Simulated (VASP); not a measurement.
# GaP: single point with PBE

GaP:

```
CELL_PARAMETERS angstrom
3.84172 0.00000 0.00000
-1.92086 3.32703 0.00000
0.00000 0.00000 6.33293
ATOMIC_POSITIONS crystal
Ga 0.33333 0.66667 0.00005
Ga 0.66667 0.33333 0.50005
P 0.33333 0.66667 0.37395
P 0.66667 0.33333 0.87395
```

Measurements of this composition are mostly on another form, of space group No. 216.

- Program: VASP 6.6.1
- Task: single point
- Functional: PBE
- Potentials or basis: VASP PAW PBE potentials, release 64 (Ga_d, P)
- Cutoff: 520 eV
- k mesh: 8 × 8 × 4
- Occupations: gaussian, width 0.011 eV
- Spin: no spin polarisation
- Further INCAR settings: ALGO = Normal; EDIFF = 1e-07; NBANDS = 26

```
Pressure               : 2.5 GPa
Band gap on the k mesh : 1.37 eV, direct
```

Forces on the atoms (eV/Å):
```
Ga   0.000  0.000  0.002
Ga   0.000  0.000  0.002
P    0.000  0.000 -0.002
P    0.000  0.000 -0.002
```

Levels at points of the mesh, in eV from the valence-band top:
```
           k point  band 14  band 15  band 16  band 17  band 18  band 19  band 20  band 21  band 22  band 23
(0.00, 0.00, 0.00)    -1.24    -1.24    -0.18     0.00     0.00     1.37     1.84     3.65     3.65     4.03
(0.50, 0.00, 0.00)    -5.67    -4.20    -2.75    -2.47    -1.21     1.52     2.87     3.80     4.63     5.86
(0.00, 0.00, 0.50)    -4.02    -0.70    -0.70    -0.70    -0.70     2.14     2.14     4.42     4.42     4.42
(0.50, 0.00, 0.50)    -6.71    -2.18    -2.18    -2.11    -2.11     1.69     1.69     3.04     3.04     6.94
```

Run time: 44 s on 1 thread of Intel(R) Xeon(R) Platinum 8559C (Emerald Rapids) (shared host), peak memory 0.21 GiB.

A k mesh can miss the band edges. A hybrid or GW would open this gap; PBE tends to underestimate it.
